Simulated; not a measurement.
K: what changed settings do

All trials start from this input:

```yaml
crystal:
  lattice:
    - [-2.2081090471, 2.2081090471, 8.0458679461]
    - [2.2081090471, -2.2081090471, 8.0458679461]
    - [2.2081090471, 2.2081090471, -8.0458679461]
  atoms:
    - { symbol: K, position: [0.25, 0.75, 0.5] }
    - { symbol: K, position: [0.5, 0.5, 0.0] }
basis:
  ecutwfc: 420
kpoints:
  mp_grid: { grid: [6, 6, 6] }
hamiltonian:
  xc: pbe
scf:
  occupations: { method: gaussian, width: 0.1 }
output:
  forces: true
  stress: true
  eigenvalues: true
```

Command:

```bash
dft run input.yaml --threads 1 --pin off --max-ram 1331MiB --backend cpu --events-out ev --progress --plain --runs-dir out
```

The run converges in 7 SCF iterations on 30 irreducible k-points: pressure -0.05 GPa, no gap.

The inputs are trials, many of them unsound on purpose. Their numbers show the effect of the settings and aren't properties of the material. Each trial's input is given as a difference from the reference's; energies are extrapolated to zero smearing where there is one, and pressure is positive in compression. Charged cells sit in a uniform background, and their pressures hang on that convention.

Problem. Trial 1:

```diff
 crystal:
   atoms:
-    - { symbol: K, position: [0.25, 0.75, 0.5] }
+    - { symbol: K2+, position: [0.25, 0.75, 0.5] }
+total_charge: -1
-basis:
-  ecutwfc: 420
+basis: {}
 kpoints:
-  mp_grid: { grid: [6, 6, 6] }
+  mp_grid: { kspacing: 1.0 }
 hamiltonian:
+  pseudopotentials: { kind: paw, source: dft }
 scf:
+  max_iter: 59
```

How does this run end?

Solution. The program refuses the input:

```text
Error: YAML parse error: error: line 7 column 17: `K2+` is not an element symbol (H … Og, case-exact)
```

Next try, with these keys changed back:

```diff
 crystal:
   atoms:
-    - { symbol: K2+, position: [0.25, 0.75, 0.5] }
+    - { symbol: K, position: [0.25, 0.75, 0.5] }
```

The run converges in 7 SCF iterations on 6 irreducible k-points: at 390 eV, the cutoff that these potentials take when none is typed, pressure -1.32 GPa (with the neutralising background of the charged cell), no gap.

Problem. Trial 2:

```diff
 hamiltonian:
+  dispersion: d4
 output:
+  dos: {}
```

How does this run end?

Solution. The run converges in 7 SCF iterations on 30 irreducible k-points: pressure -0.19 GPa, no gap.

Problem. Trial 3 (atoms moved):

```diff
 crystal:
   atoms:
-    - { symbol: K, position: [0.25, 0.75, 0.5] }
-    - { symbol: K, position: [0.5, 0.5, 0.0] }
+    - { symbol: K, position: [0.2430708357, 0.6979863246, 0.4361433573] }
+    - { symbol: K, position: [0.5014355375, 0.5143632185, 0.0235623123] }
 kpoints:
-  mp_grid: { grid: [6, 6, 6] }
+  mp_grid: { kspacing: 1.4 }
 hamiltonian:
-  xc: pbe
+  xc: lda
 scf:
+  mixing: { ndim: 12 }
+  max_iter: 300
```

What does the program give?

Solution. The run converges in 6 SCF iterations on 8 irreducible k-points: pressure -0.15 GPa, largest force 0.037 eV/Å, no gap.

Wall time of the runs with 2 atoms in the input, where recorded: LDA single point, 2.1 s; PBE single point (2 runs), 2.6 to 2.8 s each; PBE+D4 single point, 11 s. They ran on one thread (processor not recorded). This isn't a like-for-like benchmark. The program was a development build.
